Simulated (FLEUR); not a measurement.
TiW: equation of state with LDA

Crystal: TiW.

```
W Ti
1.0
     1.59373   -2.25463    0.00000
     1.59373    2.25463    0.00000
     0.00000    0.00000    4.46812
W Ti
1 1
Cartesian
  1.5937 0.0000 2.2341
  0.0000 0.0000 0.0000
```

The cell comes from a database or a generator and needn't be the stable form of this composition.

* Program: FLEUR MaX-R8.1 (later development tree)
* Task: equation of state
* Functional: LDA
* Potentials or basis: all-electron
* Basis: FLAPW
* Kmax: 4.71 1/bohr
* k mesh: 10 × 10 × 6
* Occupations: fermi-dirac, width 0.05 eV
* Spin: no spin polarisation

```
Equilibrium volume                        : 15.22 Å³/atom
Bulk modulus at fixed shape and positions : 220 GPa
Pressure derivative of the bulk modulus   : 3.9 (rough: it moves with the points fitted)
```

Energy against volume, from the lowest point:
```tsv
volume (Å³/atom)	energy (meV/atom)
15.092	0.00
15.413	0.94
16.055	28.23
16.697	84.11
17.018	121.10
```

Caveat: the cell was scaled at fixed shape and fractional positions, which overstates the stiffness of a crystal with free parameters, most of all of layers and chains. Spin-orbit coupling is left out, which matters for the levels of W.
